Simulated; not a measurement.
# HfB2 (P6/mmm): notebook, part 2 of 2

Earlier steps stand in the parts before.

### 4 Band structure, RPBE

The input, input.yaml:

```yaml
crystal:
  lattice:
    - [3.14, 0.0, 0.0]
    - [-1.57, 2.7193197679, 0.0]
    - [0.0, 0.0, 3.48]
  atoms:
    - { symbol: Hf, position: [0.0, 0.0, 0.0] }
    - { symbol: B, position: [0.6666666667, 0.3333333333, 0.5] }
    - { symbol: B, position: [0.3333333333, 0.6666666667, 0.5] }
hamiltonian:
  xc: rpbe
  pseudopotentials: { kind: paw }
kpoints:
  mp_grid: { grid: [10, 10, 8] }
  band_path:
    path:
      - [[0.0, 0.0, 0.0], [0.5, 0.0, 0.0], [0.3333333333, 0.3333333333, 0.0], [0.0, 0.0, 0.0], [0.0, 0.0, 0.5], [0.5, 0.0, 0.5], [0.3333333333, 0.3333333333, 0.5], [0.0, 0.0, 0.5]]
      - [[0.5, 0.0, 0.5], [0.5, 0.0, 0.0]]
      - [[0.3333333333, 0.3333333333, 0.0], [0.3333333333, 0.3333333333, 0.5]]
    npoints: 14
scf:
  occupations: { method: fermi_dirac, width: 0.05 }
  n_extra_bands: 7
output:
  forces: true
  stress: true
  eigenvalues: true
  fatbands: false
  write_density: true
  write_potential: true
  elf: true
  volumetric_format: npy
```

The run is started by

```sh
dft run input.yaml --threads 2 --pin off --max-ram 5632MiB --backend cpu --events-out ev --progress --plain --runs-dir out
```

Run time: 1.3 s. Hardware: 2 threads of Intel Xeon 6975P-C (Granite Rapids), shared host; peak memory 0.4 GiB.

It converged, with:

- Free energy: -16050.7296 eV
- Pressure: 5.6 GPa
- Band gap on the k mesh: none (metal or under the smearing width)

Stress tensor (GPa, compression positive):
```
5.53 0.00 0.00
0.00 5.53 0.00
0.00 0.00 5.77
```

Levels at the corners of the path, in eV from the Fermi level:
| point | band 12 | band 13 | band 14 | band 15 | band 16 | band 17 | band 18 | band 19 | band 20 | band 21 |
| --- | --- | --- | --- | --- | --- | --- | --- | --- | --- | --- |
| Γ | -11.57 | -2.92 | -2.82 | -2.82 | -2.67 | 4.11 | 4.11 | 4.75 | 4.75 | 5.07 |
| M | -9.72 | -8.97 | -4.06 | -3.31 | -2.79 | 2.24 | 2.81 | 5.65 | 5.80 | 6.37 |
| K | -8.23 | -8.23 | -7.66 | -2.50 | -2.50 | 1.82 | 1.82 | 3.55 | 9.50 | 9.50 |
| Γ | -11.57 | -2.92 | -2.82 | -2.82 | -2.67 | 4.11 | 4.11 | 4.75 | 4.75 | 5.07 |
| A | -11.27 | -8.30 | -1.06 | -1.06 | 0.40 | 0.40 | 1.08 | 1.08 | 2.33 | 5.22 |
| L | -10.32 | -7.42 | -4.89 | -4.64 | -2.62 | 4.08 | 4.26 | 6.33 | 7.27 | 7.45 |
| H | -9.06 | -9.06 | -5.44 | -3.10 | -3.10 | 4.57 | 5.52 | 7.00 | 7.00 | 7.43 |
| A | -11.27 | -8.30 | -1.06 | -1.06 | 0.40 | 0.40 | 1.08 | 1.08 | 2.33 | 5.22 |
| L | -10.32 | -7.42 | -4.89 | -4.64 | -2.62 | 4.08 | 4.26 | 6.33 | 7.27 | 7.45 |
| M | -9.72 | -8.97 | -4.06 | -3.31 | -2.79 | 2.24 | 2.81 | 5.65 | 5.80 | 6.37 |
| K | -8.23 | -8.23 | -7.66 | -2.50 | -2.50 | 1.82 | 1.82 | 3.55 | 9.50 | 9.50 |
| H | -9.06 | -9.06 | -5.44 | -3.10 | -3.10 | 4.57 | 5.52 | 7.00 | 7.00 | 7.43 |

Caveat: spin-orbit coupling is left out, which moves the levels of the heavy elements; the PAW data sets come from PBE, with cores solved anew for the run's functional, which leaves a small shift of forces and pressure.

### 5 Elastic constants, PBEsol

The input, input.yaml:

```yaml
crystal:
  lattice:
    - [3.14, 0.0, 0.0]
    - [-1.57, 2.7193197679, 0.0]
    - [0.0, 0.0, 3.48]
  atoms:
    - { symbol: Hf, position: [0.0, 0.0, 0.0] }
    - { symbol: B, position: [0.6666666667, 0.3333333333, 0.5] }
    - { symbol: B, position: [0.3333333333, 0.6666666667, 0.5] }
hamiltonian:
  xc: pbesol
  pseudopotentials: { kind: paw }
kpoints:
  mp_grid: { grid: [7, 7, 6] }
scf:
  occupations: { method: fermi_dirac, width: 0.05 }
output:
  forces: true
  stress: true
elastic:
  mode: clamped_ion
  stencil: two_point
```

Potentials or basis: built-in PAW.

The run is started by

```sh
dft run input.yaml --threads 2 --pin off --max-ram 5632MiB --backend cpu --events-out ev --progress --plain --runs-dir out
```

Standard output:

```text
Warning: RAYON_NUM_THREADS=2 ignored (pool sized by the plan → 2); use --threads N
Engine: dft, x86_64-unknown-linux-gnu
Pseudopotentials: kind: paw
Pseudopotential: Hf, paw, valence charge 26, recommended cutoff 420 eV (normal), Hf.paw
Pseudopotential: B, paw, valence charge 3, recommended cutoff 420 eV (normal), B.paw
Functional definition: PBEsol
  exchange = pbesol_x
  correlation = pbesol_c
Crystal: 3 atoms, lattice volume = 29.715 Å³
Basis set: ecut = 420 eV, 563 PW (Γ), exchange–correlation on 48×48×48 points (8 copies of the dense FFT grid, shifted against one another)
Bands: 20, of which v1, the nominal top of the filled ones, is band 16 counted from 1 (15 counted from 0)
Symmetry: 24 space group operations
Space group: P6/mmm (ITA 191), of the structure as read, at distance tolerance 3.1e-5 Å
k-points: 32 of 294
Non-local potential: Hf, projectors of the file, l = 0: 3, l = 1: 2, l = 2: 2, l = 3: 3
Non-local potential: B, projectors of the file, l = 0: 2, l = 1: 2, l = 2: 1
PAW form: soft (Blöchl's): semilocal exchange-correlation on the pseudo side does not see the compensation charge
PAW frozen core: Hf, regenerated for the run's functional, and the local potential with it (the file was generated under x = pbe(κ = 0.804, μ = 0.2195149727645171), c = pbe(β = 0.06672455060314922))
PAW frozen core: B, regenerated for the run's functional, and the local potential with it (the file was generated under x = pbe(κ = 0.804, μ = 0.2195149727645171), c = pbe(β = 0.06672455060314922))
PAW one-centre angular grid: Hf, 590 points (default); XC on 64 Gauss nodes
PAW one-centre angular grid: B, 110 points (default); XC on 64 Gauss nodes
Initial density: superposition of atomic densities (neutral atoms: chi_scale 0, normalization atom), corrected by the library's trained network
Initial wavefunctions: pseudopotential atomic-orbital guess
Functional: x = pbesol(κ = 0.804, μ = 0.12345679012345678), c = pbesol(β = 0.046)
SCF iter   1: F=—  HF=-15906.599150 eV  |F-HF|=—  |Δ(HF+E_count)|=         —  Δρ=6.07e-3  dr2=1.97e-2  ethr=1.77e-3  ⟨swp⟩=4.2  Hψ=2516  notcnv=0
preconditioner: auto → none  [insulator: Δε(μ)=0.210 eV  Ē_g=17.415 eV  σ=0.050 eV  W_gap=0.53  n_scr=8 (ndim 8)  ℏωp=37.3 eV  f_vac=0.000  D(μ)=0.30/eV (n_scr^D=0)  ε∞_Penn≈5.6]
SCF iter   2: F=—  HF=-15906.593389 eV  |F-HF|=—  |Δ(HF+E_count)|=   5.76e-3  Δρ=2.03e-3  dr2=2.04e-3  ethr=6.15e-5  ⟨swp⟩=2.0  Hψ=1143  notcnv=0
SCF iter   3: F=—  HF=-15906.592747 eV  |F-HF|=—  |Δ(HF+E_count)|=   6.43e-4  Δρ=7.49e-4  dr2=8.89e-5  ethr=6.39e-6  ⟨swp⟩=2.3  Hψ=1081  notcnv=0
SCF iter   4: F=—  HF=-15906.592725 eV  |F-HF|=—  |Δ(HF+E_count)|=   2.15e-5  Δρ=3.24e-4  dr2=1.32e-5  ethr=2.78e-7  ⟨swp⟩=2.0  Hψ=1022  notcnv=0
SCF iter   5: F=—  HF=-15906.592725 eV  |F-HF|=—  |Δ(HF+E_count)|=   3.92e-8  Δρ=7.43e-5  dr2=4.23e-7  ethr=4.14e-8  ⟨swp⟩=2.0  Hψ=1134  notcnv=0
SCF iter   6: F=—  HF=-15906.592723 eV  |F-HF|=—  |Δ(HF+E_count)|=   2.16e-6  Δρ=3.88e-6  dr2=1.26e-9  ethr=1.32e-9  ⟨swp⟩=2.4  Hψ=1147  notcnv=0
SCF iter   7: F=—  HF=-15906.592723 eV  |F-HF|=—  |Δ(HF+E_count)|=  4.42e-10  Δρ=6.53e-7  dr2=2.81e-11  ethr=3.94e-12  ⟨swp⟩=2.1  Hψ=1118  notcnv=0
SCF iter   8: F=—  HF=-15906.592723 eV  |F-HF|=—  |Δ(HF+E_count)|=  1.64e-11  Δρ=5.66e-8  dr2=5.85e-13  ethr=8.77e-14 (applied; sched 1.00e-12)  ⟨swp⟩=2.1  Hψ=816  notcnv=0
SCF iter   9: F=-15906.592723 eV  HF=-15906.592723 eV  |F-HF|=1.82e-12  |Δ(HF+E_count)|=  1.82e-12  Δρ=8.25e-9  dr2=5.40e-15  ethr=1.00e-12  ⟨swp⟩=4.8  Hψ=2432  notcnv=0
SCF 1 converged in 9 iterations: F = -15906.592723 eV  dr2 = 5.40e-15
Crystal: 3 atoms, lattice volume = 29.655 Å³
Symmetry: 8 space group operations
k-points: 64 of 294
Initial density: handed on by an earlier stage of this run
Initial wavefunctions: those handed on with the density
iter 1 solved again at ethr=1.79e-7 eV; its pass at ethr=3.10e-3 eV (dr2=5.72e-5 eV) is discarded
SCF iter   1: F=—  HF=-15906.593874 eV  |F-HF|=—  |Δ(HF+E_count)|=         —  Δρ=4.00e-4  dr2=6.24e-5  ethr=1.79e-7  ⟨swp⟩=2.0  Hψ=6748  notcnv=0
preconditioner: auto → none  [metal: Δε(μ)=0.007 eV  Ē_g=17.427 eV  σ=0.050 eV  W_gap=0.03  n_scr=8 (ndim 8)  ℏωp=37.3 eV  f_vac=0.000  D(μ)=0.32/eV (n_scr^D=0)]
[... 55 lines left out ...]
SCF iter   3: F=—  HF=-15906.592622 eV  |F-HF|=—  |Δ(HF+E_count)|=  1.80e-10  Δρ=5.61e-7  dr2=4.52e-11  ethr=4.64e-13 (applied; sched 1.00e-12)  ⟨swp⟩=2.0  Hψ=2370  notcnv=0
SCF iter   4: F=—  HF=-15906.592622 eV  |F-HF|=—  |Δ(HF+E_count)|=  5.46e-12  Δρ=9.16e-8  dr2=1.35e-12  ethr=1.41e-13 (applied; sched 1.00e-12)  ⟨swp⟩=2.0  Hψ=2863  notcnv=0
SCF iter   5: F=-15906.592622 eV  HF=-15906.592622 eV  |F-HF|=3.64e-12  |Δ(HF+E_count)|=  5.46e-12  Δρ=2.89e-8  dr2=7.98e-14  ethr=1.00e-12  ⟨swp⟩=3.0  Hψ=7475  notcnv=0
SCF 7 converged in 5 iterations: F = -15906.592622 eV  dr2 = 7.98e-14
SCF converged after 9 iterations
Free energy (F): -15906.592723 eV
Harris-Foulkes:  -15906.592723 eV  (|F-HF|=1.82e-12)
Internal energy: -15906.590014 eV  (E = F + TS)
E sigma→0 (E₀):  -15906.591368 eV
Entropy (-TS):   -0.002709 eV (-0.903 meV/atom)
Fermi energy:    20.197238 eV
--- Per-component energies (eV) ---
  E_band       = 125.767883
  E_kinetic    = 525.801275
  E_local      = -5283.565206  (includes V_loc(G=0)·N_el)
  E_nonlocal   = -1216.213209
  E_hartree    = 2516.211190
  E_xc         = -364.410601
  E_vxc        = -345.920791  (∫ρ·V_xc dr)
  E_paw        = -6958.691399  (= ΣΔE_a)
  E_vpaw       = 1413.243438  (= ΣTr[D̂ρ^β])
  E_aug_tail   = -0.000008  (compensation charges beyond the density's cutoff)
  E_ewald      = -5127.002568
  E_core_change = 1.280513  (= ΣΔE_core)
  E_smearing   = -0.002709  (= −TS)
  E_closure    = -0.000000  (closes the sum)
  Σ components = -15906.592723   (vs F -15906.592723, Δ=0.00e0)
--- Forces (eV/Å), atoms counted from 1 ---
  atom   1  Hf    -0.00000000    -0.00000000     0.00000000
  atom   2  B      0.00000000     0.00000000     0.00000000
  atom   3  B      0.00000000    -0.00000000     0.00000000
  max |Σ_I F_I| component: 5.55e-17 eV/Å
--- Stress (GPa, compression-positive) ---
       -3.705298      -0.000000       0.000000
        0.000000      -3.705298       0.000000
        0.000000       0.000000      -5.594198
  P = ⅓ Tr σ = -4.3349 GPa (-43.349 kbar)
--- Band table (eV; the first three rows and the last of 32) ---
  k-point 0: bands = ["-41.3463", "-10.2276", "-9.7324", "-9.7324", "6.6657", "8.6691", "8.6906", "8.7010", "8.7010", "8.7038", "8.7038", "8.8012", "17.3381", "17.4827", "17.4827", "17.6737", "24.3510", "24.3510", "25.0180", "25.0180"]
  k-point 1: bands = ["-41.3445", "-10.2989", "-9.7272", "-9.7272", "7.0973", "8.6653", "8.6905", "8.6984", "8.6984", "8.7064", "8.7064", "8.8012", "15.3494", "17.7671", "17.7671", "19.5248", "22.5498", "22.5498", "24.1500", "24.1500"]
  k-point 2: bands = ["-41.3409", "-10.4377", "-9.7169", "-9.7169", "8.1878", "8.6781", "8.6876", "8.6876", "8.6903", "8.7174", "8.7174", "8.8013", "13.2307", "18.5529", "18.5529", "21.1442", "21.1442", "21.4687", "22.4355", "22.4355"]
  k-point 31: bands = ["-41.2861", "-10.3141", "-10.3077", "-10.1155", "8.6714", "8.6839", "8.6926", "8.7026", "8.7029", "8.7235", "8.7721", "10.6640", "12.0971", "14.9775", "16.9304", "17.2091", "24.7901", "25.9876", "26.6186", "27.3087"]
--- Elastic constants: 3 strain directions × 2 members + reference (group order 24) ---
  dense FFT box of the reference and of every strained cell: 24×24×24
  strains applied: 11, 33, 23; error gains: componentwise 1.00 (the most a stress slope's error grows in a printed constant), spectral 1.41 (1 for all six strains in a standard setting)
  C = ∂σ_k/∂η_j (tension-positive GPa; Voigt order 11 22 33 23 13 12):
       597.842     55.294    117.073      0.000      0.000     -0.000
        55.294    597.842    117.073      0.000      0.000     -0.000
       115.160    115.160    432.334      0.000      0.000      0.000
         0.000      0.000      0.000    261.176     -0.000      0.000
         0.000      0.000      0.000     -0.000    261.176      0.000
         0.000     -0.000      0.000      0.000      0.000    271.274
  reference stress σ⁰ (GPa):      3.705      3.705      5.594     -0.000     -0.000      0.000
  C* (energy form; C + prestress term) asymmetry max|C*_kj − C*_jk| = 2.468e-2 GPa — a small one proves nothing (zero by symmetry where the batch's group is 432, −43m or m−3m); a large one is finite-difference/SCF noise where every solve meets its electron count
  moduli (Voigt/Reuss/Hill, GPa): K = 244.79/242.47/243.63   G = 248.09/240.61/244.35   E = 549.38   ν = 0.124
  mechanically stable: yes (min eigenvalue of sym C = 261.18 GPa)
  strain η (Voigt 11):  stress-route row diagonal C_11 = 597.84 GPa, energy-path curvature d²(F+E_count+ΔE)/dδ²/Ω₀ = 598.34 GPa
         δ    σ_11 (GPa)             F (eV)   n_scf  n_hpsi   n_pw
    -2.000e-3       2.5020      -15906.5938686       8   25362    600
     2.000e-3       4.8934      -15906.5911239       6   22462    600
  strain η (Voigt 33):  stress-route row diagonal C_33 = 432.33 GPa, energy-path curvature d²(F+E_count+ΔE)/dδ²/Ω₀ = 432.36 GPa
         δ    σ_33 (GPa)             F (eV)   n_scf  n_hpsi   n_pw
    -2.000e-3       4.7241      -15906.5946387       8   12733    600
     2.000e-3       6.4534      -15906.5904706       6   10924    600
  strain η (Voigt 23):  stress-route row diagonal C_44 = 261.18 GPa, energy-path curvature d²(F+E_count+ΔE)/dδ²/Ω₀ = 259.13 GPa
         δ    σ_23 (GPa)             F (eV)   n_scf  n_hpsi   n_pw
    -2.000e-3      -0.5224      -15906.5926223       8   36578    600
     2.000e-3       0.5224      -15906.5926223       5   27783    600
```

elastic.tsv:

```text
# convention: tension-positive GPa; Voigt order 11 22 33 23 13 12; engineering shear strains; stresses and constants hold the Pulay correction, whose part of sigma0, of c and of each member's stress the lines and columns named pulay_correction_..._gpa give (of c_energy it is that of c and, on the columns of strains 1 to 3, that of sigma0; of a layer's constants it is that of c in the plane, times a tenth of its plane spacing in ang); where a line pulay_correction_withheld stands none holds it
[... 15 lines left out ...]
6	2.3684757859e-15	-7.1054273576e-15	1.6829032645e-29	0.0000000000e0	0.0000000000e0	2.7127425416e2	2.5537646805e-15	-6.9201384630e-15	1.8528889464e-16	0.0000000000e0	0.0000000000e0	2.7127425416e2	-8.6736173799e-19	2.8912057933e-19	0.0000000000e0	0.0000000000e0	0.0000000000e0	1.3520111948e-1
```

Run time: 4.3 s. Hardware: 2 threads of Intel Xeon 6975P-C (Granite Rapids), shared host; peak memory 0.4 GiB.

Results:

```
Free energy            : -15906.5927 eV
Pressure               : -4.3 GPa
Band gap on the k mesh : none (metal or under the smearing width)
Voigt bulk modulus     : 245 GPa
```

Elastic tensor in Voigt notation (GPa, ions clamped, in the Cartesian axes of the cell as first typed):
```
598  55 117   0   0   0
 55 598 117   0   0   0
115 115 432   0   0   0
  0   0   0 261   0   0
  0   0   0   0 261   0
  0   0   0   0   0 271
```

Caveat: the cell is more than 3 GPa from zero pressure, which shifts response properties; elastic constants of metals need much finer meshes, so these are rough; the PAW data sets come from PBE, with cores solved anew for the run's functional, which leaves a small shift of forces and pressure.

### 6 Summary

| task | level | spin | k mesh | cutoff (eV) | points for each segment of the path | atoms under strain | gap on the mesh (eV) | pressure (GPa) |
| --- | --- | --- | --- | --- | --- | --- | --- | --- |
| band structure | r2SCAN | off | 10 × 10 × 8 | 500 | 14 | - | none | -0.6 |
| band structure | PBEsol | SOC, no magnetisation | 7 × 7 × 6 | 420 | 14 | - | none | -4.7 |
| band structure | RPBE | off | 10 × 10 × 8 | 420 | 14 | - | none | 5.6 |
| elastic constants | PBEsol | off | 7 × 7 × 6 | 420 | - | clamped | none | -4.3 |

Alike in all rows: potentials or basis built-in PAW; cell as given; smearing fermi-dirac 0.05 eV.

Every run on the cell as given and a fine mesh finds a metal. The pressure there spans -4.7 GPa (PBEsol) to 5.6 GPa (RPBE); a positive pressure means that this level wants a larger cell, a negative one a smaller.

Caveats: the PAW data sets come from PBE, with cores solved anew for the run's functional, which leaves a small shift of forces and pressure; spin-orbit coupling is left out, which moves the levels of the heavy elements (some runs); the cell is more than 3 GPa from zero pressure, which shifts response properties (some runs); elastic constants of metals need much finer meshes, so these are rough (some runs).

Total energies depend on the potentials used, so only differences within one code and one set of settings carry meaning.
